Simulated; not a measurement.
LaCo2P2: the effect of target pressure

The system is LaCo2P2.

```
La Co P
1.0
    -1.90019    1.90019    5.50705
     1.90019   -1.90019    5.50705
     1.90019    1.90019   -5.50705
La Co P
1 2 2
Direct
  0.00000 0.00000 0.00000
  0.25000 0.75000 0.50000
  0.75000 0.25000 0.50000
  0.64965 0.64965 0.00000
  0.35035 0.35035 0.00000
```

The cell is a database's computed one.

Alike in all runs:

| Quantity | Value |
| --- | --- |
| Program | unnamed code |
| Task | relaxation of cell and atoms |
| Functional | PBEsol |
| Potentials or basis | built-in PAW |
| Cutoff | 420 eV (not typed: the program's choice for these potentials) |
| k mesh | 10 × 10 × 10 |
| Occupations | fermi-dirac, width 0.05 eV |
| Spin | collinear spin, ferromagnetic start |
| Starting moments | [0.0, 2.0, 2.0, 0.0, 0.0] μB |

Each run relaxes the cell or the atoms first.

Problem. One run gave: relaxed volume 14.33 Å³/atom; moment 0.91 μB. Which target pressure did it use?
A. 0 GPa
B. 10 GPa
C. 20 GPa
D. 5 GPa
E. 2 GPa

Solution. B.

```csv
target pressure,relaxed volume (Å³/atom),moment (μB)
0 GPa,15.39,0.62
2 GPa,15.16,0.60
5 GPa,14.83,0.76
10 GPa,14.33,0.91
20 GPa,13.24,1.26
```

Caveats: the plane-wave basis is chosen anew once the cell has moved, so the energies of steps on either side of that aren't comparable; the PAW data sets come from PBE, with cores solved anew for the run's functional, which leaves a small shift of forces and pressure; the volume moved by over 15 % (some runs).

Run times: 5 timed runs behind this (PBEsol cell relaxation; inputs of 5 atoms) needed 2.4 to 7.6 min of wall time each (median 5 min), on 1 to 2 threads of Intel Xeon Platinum 8259CL (Skylake/Cascade Lake) or Intel Xeon at 2.3 GHz. Launch command of the longest: `dft run input.yaml --threads 1 --pin off --max-ram 3584MiB --backend cpu --events-out ev --progress --plain --runs-dir out`. The hosts were shared, and the program was a development build.
